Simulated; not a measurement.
Structure: CaCl₂ (P4_2/mnm) from a database of computed structures, at its r2SCAN minimum. Space group P4_2/mnm (No. 136), tetragonal; a = 6.405 Å, c = 4.164 Å in the conventional setting, 28.48 Å³ an atom. Around Ca lie 6 Cl at 2.74 Å; around Cl lie 3 Ca at 2.74 Å.

```
CELL_PARAMETERS angstrom
6.40524 0.00000 0.00000
0.00000 6.40524 0.00000
0.00000 0.00000 4.16439
ATOMIC_POSITIONS crystal
Ca 0.50000 0.50000 0.50000
Ca 0.00000 0.00000 0.00000
Cl 0.69708 0.69708 0.00000
Cl 0.80292 0.19708 0.50000
Cl 0.30292 0.30292 0.00000
Cl 0.19708 0.80292 0.50000
```

The questions ask for values computed with a PAW code on this geometry. No spin polarisation and no zero-point or thermal motion.

Problem. What gap does LDA give, and where are the band edges?

Solution. With LDA the gap is 5.04 eV and direct, at Γ.

Problem. How does the gap change from LDA to PBE (4×4×6)?

Solution. PBE gives a direct gap of 5.33 eV at Γ. The gap differs by +0.29 eV from LDA's.

Problem. What does r2SCAN give for the gap (4×4×6 mesh)?

Solution. The r2SCAN gap is direct at Γ: 5.92 eV. The gap differs by +0.88 eV from LDA's.

Set aside, since their points miss a band edge that the other levels read or their mesh is too coarse: HSE06, DDH-PBE0, PBE0, LC-ωPBE.

Wall times with 6 atoms in the input: LDA single point, 4.9 s; r2SCAN single point, 8.2 s; PBE band structure, 10 s; PBE relaxation, 13 s; r2SCAN relaxation, 28 s. They ran on 2 threads of AMD EPYC 7R13 (Zen 3). This isn't a like-for-like benchmark. The hosts were shared with other jobs. The program was a development build.
